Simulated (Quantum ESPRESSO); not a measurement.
# In2Au (Fm-3m) in Quantum ESPRESSO: settings compared

The runs below take In2Au through energy-loss spectrum, phonons, Wannier functions, Hubbard U by linear response, with PBEsol, LDA, PBE, PBE+U.

Program: Quantum ESPRESSO 7.5. These are calculated values, not measurements. Logs are shortened: lines on timing, memory, paths and dates and some standing lists are left out, and cuts for length are marked.

## (1) The crystal as given

It takes space group Fm-3m (No. 225, cubic). Conventional cell: a = 6.502 Å, b = 6.502 Å, c = 6.502 Å, α = 90.00°, β = 90.00°, γ = 90.00°. Around Au (site symmetry m-3m) lie 8 In at 2.82 Å. In (site symmetry -43m) is surrounded by 4 Au at 2.82 Å.

## (2) Energy-loss spectrum, PBEsol, spin-orbit coupling, no magnetisation

pw.in reads:

```
&CONTROL
  calculation = 'scf'
  prefix = 'pwscf'
  outdir = './tmp'
  pseudo_dir = './pseudo'
  tprnfor = .true.
  tstress = .true.
  disk_io = 'low'
/
&SYSTEM
  ibrav = 0
  nat = 3
  ntyp = 2
  ecutwfc = 76
  nbnd = 62
  occupations = 'smearing'
  smearing = 'gaussian'
  degauss = 0.01469973
  noncolin = .true.
  lspinorb = .true.
/
&ELECTRONS
  conv_thr = 6d-10
  electron_maxstep = 120
  mixing_beta = 0.5
/
ATOMIC_SPECIES
Au   196.9666 Au.upf
In   114.8180 In.upf
CELL_PARAMETERS angstrom
   0.0000000000    3.2510000000    3.2510000000
   3.2510000000    0.0000000000    3.2510000000
   3.2510000000    3.2510000000    0.0000000000
ATOMIC_POSITIONS crystal
Au     0.0000000000    0.0000000000    0.0000000000
In     0.7500000000    0.7500000000    0.7500000000
In     0.2500000000    0.2500000000    0.2500000000
K_POINTS automatic
2 2 2 1 1 1
```

scf2.in reads:

```
&CONTROL
  calculation = 'scf'
  prefix = 'pwscf'
  outdir = './tmp'
  pseudo_dir = './pseudo'
  tprnfor = .true.
  tstress = .true.
  disk_io = 'low'
/
&SYSTEM
  ibrav = 0
  nat = 3
  ntyp = 2
  ecutwfc = 76
  nbnd = 62
  occupations = 'smearing'
  smearing = 'gaussian'
  degauss = 0.01469973
  noncolin = .true.
  lspinorb = .true.
/
&ELECTRONS
  conv_thr = 1d-11
  electron_maxstep = 120
  mixing_beta = 0.5
  startingpot = 'file'
  startingwfc = 'file'
/
ATOMIC_SPECIES
Au   196.9666 Au.upf
In   114.8180 In.upf
CELL_PARAMETERS angstrom
   0.0000000000    3.2510000000    3.2510000000
   3.2510000000    0.0000000000    3.2510000000
   3.2510000000    3.2510000000    0.0000000000
ATOMIC_POSITIONS crystal
Au     0.0000000000    0.0000000000    0.0000000000
In     0.7500000000    0.7500000000    0.7500000000
In     0.2500000000    0.2500000000    0.2500000000
K_POINTS automatic
2 2 2 1 1 1
```

eels.in reads:

```
&LR_INPUT
  prefix = 'pwscf'
  outdir = './tmp'
  restart_step = 5000
  restart = .false.
/
&LR_CONTROL
  calculator = 'lanczos'
  approximation = 'TDDFT'
  q1 = 0.4390392516
  q2 = 0
  q3 = 0
  itermax = 200
/
```

spectrum.in reads:

```
&LR_INPUT
  prefix = 'pwscf'
  outdir = './tmp'
  eels = .true.
  itermax0 = 200
  itermax = 20000
  extrapolation = 'osc'
  epsil = 0.03
  units = 1
  start = 0
  end = 40
  increment = 0.2
/
```

Potentials or basis: PseudoDojo 0.4 FR PBEsol standard.

Command:

```console
$ OMP_NUM_THREADS=1 pw.x -in pw.in > pw.out
$ OMP_NUM_THREADS=1 pw.x -in scf2.in > scf2.out
$ OMP_NUM_THREADS=1 turbo_eels.x -in eels.in > eels.out
$ OMP_NUM_THREADS=1 turbo_spectrum.x -in spectrum.in > spectrum.out
```

pw.out:

```text
This program is part of the open-source Quantum ESPRESSO suite
     for quantum simulation of materials; please cite
[... 9 lines left out ...]
     --------------------
     sticks:   dense  smooth     PW     G-vecs:    dense   smooth      PW
     Sum        1573    1573    433                41391    41391    5961

     Using Slab Decomposition

     bravais-lattice index     =            0
     lattice parameter (alat)  =       8.6882  a.u.
     unit-cell volume          =     463.7431 (a.u.)^3
     number of atoms/cell      =            3
     number of atomic types    =            2
     number of electrons       =        45.00
     number of Kohn-Sham states=           62
     kinetic-energy cutoff     =      76.0000  Ry
     charge density cutoff     =     304.0000  Ry
     scf convergence threshold =      6.0E-10
     mixing beta               =       0.5000
     number of iterations used =            8  plain     mixing
     Exchange-correlation= PBESOL
                           (   1   4  10   8   0   0   0)
     Non magnetic calculation with spin-orbit

     celldm(1)=   8.688220  celldm(2)=   0.000000  celldm(3)=   0.000000
     celldm(4)=   0.000000  celldm(5)=   0.000000  celldm(6)=   0.000000

     crystal axes: (cart. coord. in units of alat)
               a(1) = (   0.000000   0.707107   0.707107 )
               a(2) = (   0.707107   0.000000   0.707107 )
               a(3) = (   0.707107   0.707107   0.000000 )

     reciprocal axes: (cart. coord. in units 2 pi/alat)
               b(1) = ( -0.707107  0.707107  0.707107 )
               b(2) = (  0.707107 -0.707107  0.707107 )
               b(3) = (  0.707107  0.707107 -0.707107 )

     PseudoPot. # 1 for Au read from file:
     Au.upf
     Pseudo is Norm-conserving + core correction, Zval = 19.0
     Generated using ONCVPSP code by D. R. Hamann
     Using radial grid of 1340 points, 12 beta functions with:
                l(1) =   0
                l(2) =   0
                l(3) =   1
                l(4) =   1
                l(5) =   1
                l(6) =   1
                l(7) =   2
                l(8) =   2
                l(9) =   2
               l(10) =   2
               l(11) =   3
               l(12) =   3

     PseudoPot. # 2 for In read from file:
     In.upf
     Pseudo is Norm-conserving + core correction, Zval = 13.0
     Generated using ONCVPSP code by D. R. Hamann
     Using radial grid of 1986 points, 10 beta functions with:
                l(1) =   0
                l(2) =   0
                l(3) =   1
                l(4) =   1
                l(5) =   1
                l(6) =   1
                l(7) =   2
                l(8) =   2
                l(9) =   2
               l(10) =   2

     atomic species   valence    mass     pseudopotential
     Au               19.00   196.96660     Au( 1.00)
     In               13.00   114.81800     In( 1.00)

     48 Sym. Ops., with inversion, found

   Cartesian axes

     site n.     atom                  positions (alat units)
         1        Au     tau(   1) = (   0.0000000   0.0000000   0.0000000  )
         2        In     tau(   2) = (   1.0606602   1.0606602   1.0606602  )
         3        In     tau(   3) = (   0.3535534   0.3535534   0.3535534  )

     number of k points=     2  Gaussian smearing, width (Ry)=  0.0147
                       cart. coord. in units 2pi/alat
        k(    1) = (   0.1767767   0.1767767   0.1767767), wk =   0.2500000
        k(    2) = (  -0.1767767  -0.1767767   0.5303301), wk =   0.7500000

     Dense  grid:    41391 G-vectors     FFT dimensions: (  50,  50,  50)

     Initial potential from superposition of free atoms

     starting charge      44.9928, renormalised to      45.0000
     Starting wfcs are   56 randomized atomic wfcs +    6 random wfcs

     Self-consistent Calculation

     iteration #  1     ecut=    76.00 Ry     beta= 0.50
     Davidson diagonalization with overlap
     ethr =  1.00E-02,  avg # of iterations =  4.0

     Threshold (ethr) on eigenvalues was too large:
     Diagonalizing with lowered threshold

     Davidson diagonalization with overlap
     ethr =  5.11E-04,  avg # of iterations =  1.0

     total energy              =    -560.36999689 Ry
     estimated scf accuracy    <       0.23694848 Ry

     iteration #  2     ecut=    76.00 Ry     beta= 0.50
     Davidson diagonalization with overlap
     ethr =  5.27E-04,  avg # of iterations =  2.0

     total energy              =    -560.43171158 Ry
     estimated scf accuracy    <       0.11725426 Ry

     iteration #  3     ecut=    76.00 Ry     beta= 0.50
     Davidson diagonalization with overlap
     ethr =  2.61E-04,  avg # of iterations =  2.0

     total energy              =    -560.45366922 Ry
     estimated scf accuracy    <       0.00286101 Ry

     iteration #  4     ecut=    76.00 Ry     beta= 0.50
     Davidson diagonalization with overlap
     ethr =  6.36E-06,  avg # of iterations =  6.0

     total energy              =    -560.45374996 Ry
     estimated scf accuracy    <       0.00028730 Ry

     iteration #  5     ecut=    76.00 Ry     beta= 0.50
     Davidson diagonalization with overlap
     ethr =  6.38E-07,  avg # of iterations =  2.0

     total energy              =    -560.45379466 Ry
     estimated scf accuracy    <       0.00000672 Ry

     iteration #  6     ecut=    76.00 Ry     beta= 0.50
     Davidson diagonalization with overlap
     ethr =  1.49E-08,  avg # of iterations =  4.5

     total energy              =    -560.45379708 Ry
     estimated scf accuracy    <       0.00000491 Ry

     iteration #  7     ecut=    76.00 Ry     beta= 0.50
     Davidson diagonalization with overlap
     ethr =  1.09E-08,  avg # of iterations =  2.0

     total energy              =    -560.45379814 Ry
     estimated scf accuracy    <       0.00000004 Ry

     iteration #  8     ecut=    76.00 Ry     beta= 0.50
     Davidson diagonalization with overlap
     ethr =  8.56E-11,  avg # of iterations =  4.5

     End of self-consistent calculation

          k = 0.1768 0.1768 0.1768 (  5183 PWs)   bands (ev):

   -93.4110 -93.4110 -57.0835 -57.0835 -40.4713 -40.4713 -40.4711 -40.4711
    -2.1137  -2.1137  -2.1071  -2.1071  -2.0681  -2.0681  -2.0557  -2.0557
    -1.3411  -1.3411  -1.2761  -1.2761  -1.2733  -1.2733  -1.1079  -1.1079
    -1.0798  -1.0798  -1.0724  -1.0724   3.7342   3.7342   6.6105   6.6105
     6.8283   6.8283   7.7945   7.7945   8.3001   8.3001   8.5691   8.5691
    11.0396  11.0396  14.2778  14.2778  14.4410  14.4410  14.9184  14.9184
    16.6812  16.6812  17.0233  17.0233  17.2147  17.2147  18.5718  18.5718
    19.5162  19.5162  19.9309  19.9309  22.9636  22.9636

          k =-0.1768-0.1768 0.5303 (  5187 PWs)   bands (ev):

   -93.4110 -93.4110 -57.0835 -57.0835 -40.4714 -40.4714 -40.4712 -40.4712
    -2.1109  -2.1109  -2.0819  -2.0819  -2.0659  -2.0659  -2.0365  -2.0365
    -1.2982  -1.2982  -1.2649  -1.2649  -1.2496  -1.2496  -1.1812  -1.1812
    -1.1534  -1.1534  -1.0741  -1.0741   5.4575   5.4575   6.4040   6.4040
     6.9974   6.9974   7.7844   7.7844   8.2192   8.2192   8.6832   8.6832
     8.9483   8.9483  10.8311  10.8311  12.2372  12.2372  14.2628  14.2628
    17.5988  17.5988  18.4607  18.4607  19.1074  19.1074  20.2195  20.2195
    22.4424  22.4424  22.9400  22.9400  24.1013  24.1013

     the Fermi energy is    13.2856 ev

!    total energy              =    -560.45379815 Ry
     estimated scf accuracy    <          4.5E-10 Ry
     smearing contrib. (-TS)   =      -0.00000000 Ry
     internal energy E=F+TS    =    -560.45379815 Ry

     The total energy is F=E-TS. E is the sum of the following terms:
     one-electron contribution =    -208.36098798 Ry
     hartree contribution      =     132.88194740 Ry
     xc contribution           =    -129.68369340 Ry
     ewald contribution        =    -355.29106416 Ry

     convergence has been achieved in   8 iterations

     Forces acting on atoms (cartesian axes, Ry/au):

     atom    1 type  1   force =     0.00000000    0.00000000    0.00000000
     atom    2 type  2   force =    -0.00000000    0.00000000    0.00000000
     atom    3 type  2   force =     0.00000000   -0.00000000   -0.00000000

     Total force =     0.000000     Total SCF correction =     0.000000

     Computing stress (Cartesian axis) and pressure

          total   stress  (Ry/bohr**3)                   (kbar)     P=      -15.29
  -0.00010391   0.00000000   0.00000000          -15.29        0.00        0.00
   0.00000000  -0.00010391   0.00000000            0.00      -15.29        0.00
   0.00000000   0.00000000  -0.00010391            0.00        0.00      -15.29

=------------------------------------------------------------------------------=
   JOB DONE.
=------------------------------------------------------------------------------=
```

Wall time 13 min (1 thread of Arm Neoverse V1, shared host); peak memory 0.77 GiB.

Results:

```
Free energy                      : -7625.3624 eV
Pressure                         : -1.5 GPa
Peak of the energy-loss function : 16.2 eV
```

Levels at points of the mesh, in eV from the Fermi level:
```tsv
k point	band 42	band 43	band 44	band 45	band 46	band 47
(0.25, 0.25, 0.25)	-2.25	0.99	0.99	1.16	1.16	1.63
```

Energy-loss function at q = [0.6, 0.0, 0.0] (Å⁻¹, cartesian):
```json
{"energy (eV)": "0.0", "loss": "0.000"}
{"energy (eV)": "1.8", "loss": "0.004"}
{"energy (eV)": "3.4", "loss": "0.009"}
{"energy (eV)": "5.2", "loss": "0.019"}
{"energy (eV)": "7.0", "loss": "0.053"}
{"energy (eV)": "8.6", "loss": "0.272"}
{"energy (eV)": "10.4", "loss": "0.512"}
{"energy (eV)": "12.2", "loss": "0.705"}
{"energy (eV)": "13.8", "loss": "0.821"}
{"energy (eV)": "15.6", "loss": "0.876"}
{"energy (eV)": "17.4", "loss": "0.866"}
{"energy (eV)": "19.0", "loss": "0.824"}
{"energy (eV)": "20.8", "loss": "0.761"}
{"energy (eV)": "22.4", "loss": "0.699"}
{"energy (eV)": "24.2", "loss": "0.626"}
{"energy (eV)": "26.0", "loss": "0.551"}
{"energy (eV)": "27.6", "loss": "0.486"}
{"energy (eV)": "29.4", "loss": "0.417"}
{"energy (eV)": "31.2", "loss": "0.360"}
{"energy (eV)": "32.8", "loss": "0.321"}
{"energy (eV)": "34.6", "loss": "0.294"}
{"energy (eV)": "36.4", "loss": "0.283"}
{"energy (eV)": "38.0", "loss": "0.287"}
{"energy (eV)": "39.8", "loss": "0.302"}
```

Caveat: the k mesh is coarse (spacing up to 0.84 Å⁻¹), so the values aren't converged; the wave vector is under the mesh spacing, so the intraband response is poorly sampled; the Lanczos chain is short for so many electrons, so humps in the spectrum may be artefacts.

(Part 1 of 3 ends here.)
